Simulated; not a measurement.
NaFeAs: band structure with RPBE

The system is NaFeAs.

```xyz
6
Lattice="3.8768 0.0000 0.0000 0.0000 3.8768 0.0000 0.0000 0.0000 7.3222" Properties=species:S:1:pos:R:3 pbc="T T T"
As    0.0000    1.9384    5.7573
As    1.9384    0.0000    1.5649
Fe    1.9384    1.9384    0.0000
Fe    0.0000    0.0000    0.0000
Na    1.9384    0.0000    4.7068
Na    0.0000    1.9384    2.6154
```

The cell is a database's computed one.

```
Program                             : unnamed code
Task                                : band structure
Functional                          : RPBE
Potentials or basis                 : built-in PAW
Cutoff                              : 420 eV (not typed: the program's choice for these potentials)
k mesh                              : 7 × 7 × 4
Occupations                         : fermi-dirac, width 0.05 eV
Spin                                : collinear spin, ferromagnetic start
Starting moments                    : [0.0, 0.0, 3.0, 3.0, 0.0, 0.0] μB
Path                                : [["G", "X", "M", "G", "Z", "R", "A", "Z"], ["X", "R"], ["M", "A"]]
Points for each segment of the path : 14
```

* Pressure: 0.8 GPa
* Largest force: 0.232 eV/Å
* Band gap on the k mesh: none (metal or under the smearing width)
* Net moment: 4.79 μB per cell
* Absolute moment: 5.29 μB per cell
* Site moments: As -0.06; Fe +2.40; Na +0.01 μB

Forces on the atoms (eV/Å):
```
As   0.000  0.000  0.232
As   0.000  0.000 -0.232
Fe   0.000  0.000  0.000
Fe   0.000  0.000  0.000
Na   0.000  0.000 -0.019
Na   0.000  0.000  0.019
```

Stress tensor (GPa, compression positive):
```
0.69 0.00 0.00
0.00 0.69 0.00
0.00 0.00 1.17
```

Levels at the corners of the path, in eV from the Fermi level:
Spin up:
```csv
point,band 39,band 40,band 41,band 42,band 43,band 44,band 45,band 46
Γ,-0.74,-0.74,-0.65,0.08,1.44,1.70,1.70,3.83
X,-2.07,-2.07,-0.70,-0.70,1.15,1.15,4.14,4.14
M,-1.89,-1.89,-1.74,-1.74,-0.40,-0.40,2.76,2.76
Γ,-0.74,-0.74,-0.65,0.08,1.44,1.70,1.70,3.83
Z,-1.52,-0.69,-0.69,-0.65,1.50,1.50,3.52,3.62
R,-2.10,-2.10,0.02,0.02,1.15,1.15,2.06,2.06
A,-2.01,-2.01,-1.74,-1.74,-0.26,-0.26,3.84,3.84
Z,-1.52,-0.69,-0.69,-0.65,1.50,1.50,3.52,3.62
X,-2.07,-2.07,-0.70,-0.70,1.15,1.15,4.14,4.14
R,-2.10,-2.10,0.02,0.02,1.15,1.15,2.06,2.06
M,-1.89,-1.89,-1.74,-1.74,-0.40,-0.40,2.76,2.76
A,-2.01,-2.01,-1.74,-1.74,-0.26,-0.26,3.84,3.84
```
Spin down:
| point | band 34 | band 35 | band 36 | band 37 | band 38 | band 39 | band 40 | band 41 | band 42 | band 43 |
| --- | --- | --- | --- | --- | --- | --- | --- | --- | --- | --- |
| Γ | -1.65 | -1.60 | -0.55 | -0.02 | 0.63 | 1.01 | 1.01 | 1.43 | 1.47 | 1.76 |
| X | -2.03 | -0.40 | -0.40 | -0.18 | -0.18 | 0.28 | 0.28 | 1.00 | 1.00 | 2.16 |
| M | -2.32 | -1.14 | -1.14 | -1.06 | -1.06 | 0.65 | 0.65 | 0.80 | 0.80 | 1.45 |
| Γ | -1.65 | -1.60 | -0.55 | -0.02 | 0.63 | 1.01 | 1.01 | 1.43 | 1.47 | 1.76 |
| Z | -1.61 | -1.60 | -0.51 | -0.03 | 0.00 | 1.03 | 1.03 | 1.43 | 1.47 | 2.52 |
| R | -2.03 | -0.40 | -0.40 | -0.31 | -0.31 | 0.28 | 0.28 | 1.54 | 1.54 | 2.18 |
| A | -2.39 | -1.09 | -1.09 | -0.99 | -0.99 | 0.60 | 0.60 | 0.80 | 0.80 | 1.66 |
| Z | -1.61 | -1.60 | -0.51 | -0.03 | 0.00 | 1.03 | 1.03 | 1.43 | 1.47 | 2.52 |
| X | -2.03 | -0.40 | -0.40 | -0.18 | -0.18 | 0.28 | 0.28 | 1.00 | 1.00 | 2.16 |
| R | -2.03 | -0.40 | -0.40 | -0.31 | -0.31 | 0.28 | 0.28 | 1.54 | 1.54 | 2.18 |
| M | -2.32 | -1.14 | -1.14 | -1.06 | -1.06 | 0.65 | 0.65 | 0.80 | 0.80 | 1.45 |
| A | -2.39 | -1.09 | -1.09 | -0.99 | -0.99 | 0.60 | 0.60 | 0.80 | 0.80 | 1.66 |

It took 16 s on 2 threads of AMD EPYC 9R45 96-Core Processor (Zen 5), with other jobs on the host, peak memory 0.94 GiB.

Caveat: only a ferromagnetic start was run, and an antiferromagnetic order may lie lower in energy; the PAW data sets come from PBE, with cores solved anew for the run's functional, which leaves a small shift of forces and pressure.
